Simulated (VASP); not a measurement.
# HfB (Fm-3m) in VASP: a series of runs

The runs below take HfB through single point, with PBE.

All numbers are computed with VASP 6.6.1; they aren't measurements. Logs are shortened: lines on timing, memory, paths and dates and some standing lists are left out, and cuts for length are marked.

## Step 1: Starting point

Symmetry: Fm-3m, No. 225, cubic system. Conventional cell: a = 4.620 Å, b = 4.620 Å, c = 4.620 Å, α = 90.00°, β = 90.00°, γ = 90.00°. Hf (site symmetry m-3m) has 6 B at 2.31 Å as nearest neighbours. B (site symmetry m-3m) has 6 Hf at 2.31 Å as nearest neighbours.

## Step 2: Single point, PBE

Input file INCAR:

```
SYSTEM = HfB
  PREC = Accurate
  ENCUT = 520
  EDIFF = 1E-7
  ISMEAR = 0
  SIGMA = 0.2
  LREAL = .FALSE.
  LASPH = .TRUE.
  NELM = 100
  ALGO = Normal
  ISIF = 2
  LWAVE = .FALSE.
  LCHARG = .FALSE.
  GGA = PE
  ADDGRID = .FALSE.
```

Input file KPOINTS:

```
Automatic mesh
0
G
  7 7 7
  0 0 0
```

Input file POSCAR:

```
HfB
1.0
    0.0000000000      2.3100000000      2.3100000000
    2.3100000000      0.0000000000      2.3100000000
    2.3100000000      2.3100000000      0.0000000000
Hf B
1 1
Direct
    0.5000000000      0.5000000000      0.5000000000
    0.0000000000      0.0000000000      0.0000000000
```

Potentials or basis: VASP PAW PBE potentials, release 64 (Hf_pv, B_s).

The run is started by

```
cat potpaw_PBE.64/Hf_pv/POTCAR potpaw_PBE.64/B_s/POTCAR > POTCAR
mpirun -np 1 vasp_std > vasp.out
```

OUTCAR:

```text
SYSTEM = HfB
   PREC = Accurate
   ENCUT = 520
   EDIFF = 1E-7
   ISMEAR = 0
   LREAL = .FALSE.
   LASPH = .TRUE.
   NELM = 100
   ISIF = 2
   GGA = PE

 Found     20 irreducible k-points:

 Following reciprocal coordinates:
            Coordinates               Weight
  0.000000  0.000000  0.000000      1.000000
  0.142857  0.000000  0.000000      8.000000
  0.285714  0.000000  0.000000      8.000000
  0.428571  0.000000  0.000000      8.000000
  0.142857  0.142857  0.000000      6.000000
  0.285714  0.142857  0.000000     24.000000
   k-points           NKPTS =     20   k-points in BZ     NKDIM =     20   number of bands    NBANDS=     10
   number of dos      NEDOS =    301   number of ions     NIONS =      2
   total plane-waves  NPLWV =  13824
   dimension x,y,z NGX =    24 NGY =   24 NGZ =   24
   dimension x,y,z NGXF=    48 NGYF=   48 NGZF=   48
   ions per type =               1   1
   NGX,Y,Z   is equivalent  to a cutoff of  12.21, 12.21, 12.21 a.u.
   NGXF,Y,Z  is equivalent  to a cutoff of  24.43, 24.43, 24.43 a.u.
 SYSTEM =  HfB
   PREC   = accura    normal or accurate (medium, high low for compatibility)
   ISTART =      0    job   : 0-new  1-cont  2-samecut
   ICHARG =      2    charge: 1-file 2-atom 10-const
   ISPIN  =      1    spin polarized calculation?
   LNONCOLLINEAR =      F non collinear calculations
   LSORBIT =      F    spin-orbit coupling
   LASPH  =      T    aspherical Exc in radial PAW
   ENCUT  =  520.0 eV  38.22 Ry    6.18 a.u.   6.07  6.07  6.07*2*pi/ulx,y,z
   NELM   =    100;   NELMIN=  2; NELMDL= -5     # of ELM steps
   EDIFF  = 0.1E-06   stopping-criterion for ELM
   LREAL  =      F    real-space projection
   EDIFFG = 0.1E-05   stopping-criterion for IOM
   NSW    =      0    number of steps for IOM
   IBRION =     -1    ionic relax: 0-MD 1-quasi-New 2-CG
   NFREE  =      0    steps in history (QN), initial steepest desc. (CG)
   ISIF   =      2    stress and relaxation
   ISYM   =      2    0-nonsym 1-usesym 2-fastsym
   POTIM  = 0.5000    time-step for ionic-motion
   TEBEG  =    0.0;   TEEND  =   0.0 temperature during run
   PSTRESS=    0.0 pullay stress
   NELECT =      13.0000    total number of electrons
   NUPDOWN=      -1.0000    fix difference up-down
   EMIN   =  10.00;   EMAX   =-10.00  energy-range for DOS
   EFERMI =   0.00;   METHOD = LEGACY
   ISMEAR =     0;   SIGMA  =   0.20  broadening in eV -4-tet -1-fermi 0-gaus
   EFERMI_NEDOS =   21; number of points for ismear=-14 and -15
   IALGO  =     38    algorithm
   IMIX   =      4    mixing-type and parameters
     AMIX     =   0.40;   BMIX     =  1.00
     AMIX_MAG =   1.60;   BMIX_MAG =  1.00
  volume/ion in A,a.u.               =      12.33        83.18
  Fermi-wavevector in a.u.,A,eV,Ry     =   1.322617  2.499383 23.800871  1.749315
  Thomas-Fermi vector in A             =   2.452285
   LORBIT       =      0    0 simple, 1 ext, 2 COOP (PROOUT), +10 PAW based schemes
   GGA     = PE    functional components
   LHFCALC =     F    Hartree Fock is set to
   AEXX    =    0.0000 exact exchange contribution
   IVDW    =     0    specifies the selected vdW correction
   LEPSILON=     F    determine dielectric tensor
   LRPA    =     F    only Hartree local field effects (RPA)
 non-spin polarized calculation
 Gauss-broadening in eV      SIGMA  =   0.20
  energy-cutoff  :      520.00
  volume of cell :       24.65
 maximum number of plane-waves:       674
   NGX = 13   NGY = 13   NGZ = 13

 number of electron      13.0000002 magnetization

 Free energy of the ion-electron system (eV)
  ---------------------------------------------------
  ext. energy  EPLUGINS =         0.00000000
  ---------------------------------------------------
  free energy    TOTEN  =       -17.14652837 eV

  energy without entropy =      -17.11467127  energy(sigma->0) =      -17.13059982

 E-fermi :   5.7037     XC(G=0): -12.2681

 val. band max:        5.6654675837   @ k =   0.4286   0.2857   0.1429
 cond. band min:       5.7338630960   @ k =  -0.1429   0.1429   0.0000
 fundamental gap:      0.0683955123
 Fermi energy:         5.7037215351

 k-point     1 :       0.0000    0.0000    0.0000
  band No.  band energies     occupation
      1     -22.5653      2.00000
      2     -22.5653      2.00000
      3     -22.5653      2.00000
      4      -3.8480      2.00000
      5       7.9339      0.00000
      6       7.9339      0.00000
      7       7.9339      0.00000
      8       9.6783      0.00000
      9       9.6783      0.00000
     10       9.6783      0.00000

 k-point     2 :       0.1429    0.0000    0.0000
  band No.  band energies     occupation
      1     -22.7113      2.00000
      2     -22.5801      2.00000
      3     -22.5801      2.00000
      4      -3.2701      2.00000
      5       6.3790      0.00000
      6       7.0090      0.00000
      7       7.0090      0.00000
      8       8.8049      0.00000
      9       8.8049      0.00000
     10      10.3727      0.00000

 k-point     3 :       0.2857    0.0000    0.0000
  band No.  band energies     occupation
      1     -23.0246      2.00000
      2     -22.6131      2.00000
      3     -22.6131      2.00000
      4      -1.7676      2.00000
      5       4.1998      2.00000
      6       5.3430      1.98924
      7       5.3430      1.98924
      8      10.1928      0.00000
      9      10.1928      0.00000
     10      11.0936      0.00000

 k-point     4 :       0.4286    0.0000    0.0000
  band No.  band energies     occupation
      1     -23.2628      2.00000
      2     -22.6394      2.00000
      3     -22.6394      2.00000
      4       0.0932      2.00000
      5       2.2652      2.00000
      6       4.4649      2.00000
      7       4.4649      2.00000
      8      11.9217      0.00000
      9      11.9217      0.00000
     10      12.4911      0.00000

 k-point     5 :       0.1429    0.1429    0.0000
  band No.  band energies     occupation
      1     -22.7007      2.00000
      2     -22.6147      2.00000
      3     -22.6147      2.00000
      4      -3.0925      2.00000
      5       5.8405      0.33345
      6       7.0416      0.00000
      7       7.3745      0.00000
      8       7.3745      0.00000
      9      10.2831      0.00000
     10      11.2735      0.00000

 k-point     6 :       0.2857    0.1429    0.0000
  band No.  band energies     occupation
      1     -22.9332      2.00000
      2     -22.6600      2.00000
      3     -22.6481      2.00000
      4      -1.9524      2.00000
      5       4.2139      2.00000
      6       5.5147      1.81859
      7       6.4136      0.00000
      8       8.2841      0.00000
      9      10.8742      0.00000
     10      12.1473      0.00000

 [... further k-points ...]

------------------------ aborting loop because EDIFF is reached ----------------------------------------

  FORCE on cell =-STRESS in cart. coord.  units (eV):
  Direction    XX          YY          ZZ          XY          YZ          ZX
  --------------------------------------------------------------------------------------
  -------------------------------------------------------------------------------------
  Total        4.7194645      4.7194645      4.7194645      0.0000000      0.0000000      0.0000000
  in kB      306.7166621    306.7166621    306.7166621      0.0000000      0.0000000      0.0000000
  external PRESSURE =     306.7166621 kB  Pullay stress =       0.0000000 kB

 VOLUME and BASIS-vectors are now :
 -----------------------------------------------------------------------------
  energy-cutoff  :      520.00
  volume of cell :       24.65
      direct lattice vectors                 reciprocal lattice vectors
     0.000000000  2.310000000  2.310000000    -0.216450216  0.216450216  0.216450216
     2.310000000  0.000000000  2.310000000     0.216450216 -0.216450216  0.216450216
     2.310000000  2.310000000  0.000000000     0.216450216  0.216450216 -0.216450216

 POSITION                                       TOTAL-FORCE (eV/Angst)
 -----------------------------------------------------------------------------------
      2.31000      2.31000      2.31000        -0.000000      0.000000      0.000000
      0.00000      0.00000      0.00000         0.000000      0.000000     -0.000000
 -----------------------------------------------------------------------------------
    total drift:                               -0.000000     -0.000000      0.000000

  FREE ENERGIE OF THE ION-ELECTRON SYSTEM (eV)
  ---------------------------------------------------
  free  energy   TOTEN  =       -17.1465283716 eV

  energy  without entropy=      -17.1146712715  energy(sigma->0) =      -17.13059982
```

Run time: 2.8 s. Hardware: 1 thread of Intel Xeon 6975P-C (Granite Rapids), shared host; peak memory 0.13 GiB.

The run converged, but some of its settings lie outside the range that counts as converged, so its numbers aren't taken as properties of the crystal.

What came out:

```yaml
Free_energy: -17.1465 eV
Pressure: 30.7 GPa
Band_gap_on_the_k_mesh: none (metal or under the smearing width)
```

Caveat: the pressure on the cell as given is tens of GPa.

## Step 3: Single point, PBE

INCAR is that of step 2.

KPOINTS is that of step 2.

Input file POSCAR:

```
HfB
1.0
    0.0000000000      2.3100000000      2.3100000000
    2.3100000000      0.0000000000      2.3100000000
    2.3100000000      2.3100000000      0.0000000000
Hf B
1 1
Direct
    0.5151560000      0.4972490000      0.5170180000
   -0.0078840000     -0.0130770000      0.0248910000
```

Potentials or basis: VASP PAW PBE potentials, release 64 (Hf_pv, B_s).

The run is started by

```
cat potpaw_PBE.64/Hf_pv/POTCAR potpaw_PBE.64/B_s/POTCAR > POTCAR
mpirun -np 1 vasp_std > vasp.out
```

Run time: 13 s. Hardware: 1 thread of Intel Xeon 6975P-C (Granite Rapids), shared host; peak memory 0.18 GiB.

These settings aren't checked as converged: the numbers below hold their error.

Results:

| Item | Value |
| --- | --- |
| Free energy | -17.1071 eV |
| Pressure | 31.1 GPa |
| Largest force | 0.937 eV/Å |
| Band gap on the k mesh | none (metal or under the smearing width) |
